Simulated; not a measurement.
Starting structure, (001) slab as cut from the bulk (CaAl2Ge2, P-3m1 (No. 164), (0 0 1) face):

```yaml
crystal:
  lattice:
    - [4.20459, 0.00000, 0.00000]
    - [-2.10230, 3.64128, 0.00000]
    - [0.00000, 0.00000, 27.48134]
  atoms:
    - { symbol: Al, position: [0.33333, 0.66667, 0.27291] }
    - { symbol: Ge, position: [0.66667, 0.33333, 0.30226] }
    - { symbol: Ca, position: [0.00000, 0.00000, 0.36973] }
    - { symbol: Ge, position: [0.33333, 0.66667, 0.43721] }
    - { symbol: Al, position: [0.66667, 0.33333, 0.46655] }
    - { symbol: Al, position: [0.33333, 0.66667, 0.53345] }
    - { symbol: Ge, position: [0.66667, 0.33333, 0.56279] }
    - { symbol: Ca, position: [0.00000, 0.00000, 0.63027] }
    - { symbol: Ge, position: [0.33333, 0.66667, 0.69774] }
    - { symbol: Al, position: [0.66667, 0.33333, 0.72709] }
```

The calculation used DFT PBE, scalar-relativistic, plane waves, PAW. Plane waves to 420 eV, a k mesh through Γ of 9×9×1 on the computed 10-atom cell and Gaussian smearing (0.10 eV); no spin polarisation. A dipole correction removes the field between periodic images along c.

All atoms are free. The cell is fixed. Force threshold 0.02 eV/Å.

```csv
step,E − E_final (eV),largest force (eV/Å)
1,0.368,1.063
2,0.010,0.159
3,0.001,0.057
4,0.000,0.019
```

(1) What is the final structure?

Results:

(1)
```yaml
crystal:
  lattice:
    - [4.20459, 0.00000, 0.00000]
    - [-2.10230, 3.64128, 0.00000]
    - [0.00000, 0.00000, 27.48134]
  atoms:
    - { symbol: Al, position: [0.33333, 0.66667, 0.27923] }
    - { symbol: Ge, position: [0.66667, 0.33333, 0.29420] }
    - { symbol: Ca, position: [0.00000, 0.00000, 0.36963] }
    - { symbol: Ge, position: [0.33333, 0.66667, 0.43703] }
    - { symbol: Al, position: [0.66667, 0.33333, 0.46648] }
    - { symbol: Al, position: [0.33333, 0.66667, 0.53351] }
    - { symbol: Ge, position: [0.66667, 0.33333, 0.56297] }
    - { symbol: Ca, position: [0.00000, 0.00000, 0.63037] }
    - { symbol: Ge, position: [0.33333, 0.66667, 0.70580] }
    - { symbol: Al, position: [0.66667, 0.33333, 0.72077] }
```

Wall time of the runs: PBE cell relaxation (5 atoms), 52 s on one thread of Intel Xeon Platinum 8488C (Sapphire Rapids); PBE relaxation (10 atoms), 2.5 min on one thread (processor not recorded). The times give a sense of scale, and aren't a controlled comparison. Some hosts were shared, and the program was a development build.
